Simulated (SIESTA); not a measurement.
## ErAs under changes of volume

One of the cells (24.012 Å³/atom); the others are scaled copies at fixed shape and fractional positions:

```
Er As
1.0
     0.00000    2.88498    2.88498
     2.88498    0.00000    2.88498
     2.88498    2.88498    0.00000
Er As
1 1
Cartesian
  0.0000 0.0000 0.0000
  2.8850 2.8850 2.8850
```

| Quantity | Value |
| --- | --- |
| Program | SIESTA 5.4.2 |
| Functional | PBE |
| Potentials or basis | PseudoDojo 0.4 standard with PseudoDojo 3+ lanthanides (4f in the core) (PBE files) |
| Basis | DZP (energy shift 0.002 Ry) |
| Grid cutoff | 800 Ry |
| Energy shift | 0.002 Ry |
| k mesh | 8 × 8 × 8 |
| Occupations | fermi-dirac, width 0.05 eV |
| Spin | collinear spin, ferromagnetic start |
| Starting moments | [3.0, 0.0] μB |

```tsv
volume (Å³/atom)	energy over the lowest point (meV/atom)	pressure (GPa)
22.129	?	?
22.600	21.03	5.4
23.070	8.29	3.3
24.012	0.00	-0.3
24.483	3.19	-1.8
24.954	10.74	-3.2
```

Q: What does the run at 22.129 Å³/atom give?

A: Energy over the lowest point 40.23 meV/atom; pressure 7.7 GPa.

Worked out: A Birch-Murnaghan fit of order 3 (a polynomial in V^(-2/3)) to the other rows has its minimum at 23.92 Å³/atom with B0 = V·E''(V) = 84 GPa and B' = 4.6. It gives 40.40 meV/atom at 22.129 Å³/atom, against the run's 40.23, and -dE/dV = 7.8 GPa, against 7.7.

Energies are extrapolated to zero smearing.

Caveats: the magnetic or orbital state may not be the lowest; semicore shells carry a single zeta, which can move pressures by several GPa and volumes by a few percent; the basis of atomic orbitals isn't converged, which shifts pressures, moduli and gaps.

Time and hardware: 6 timed runs behind this (PBE single point; inputs of 2 atoms) needed 2.7 to 3.2 min of wall time each (median 2.9 min), on one thread of Arm Neoverse V1. Launch command of the longest: `siesta < ErAs.fdf > ErAs.out 2>&1`. The hosts were shared with other jobs, which can slow a run.
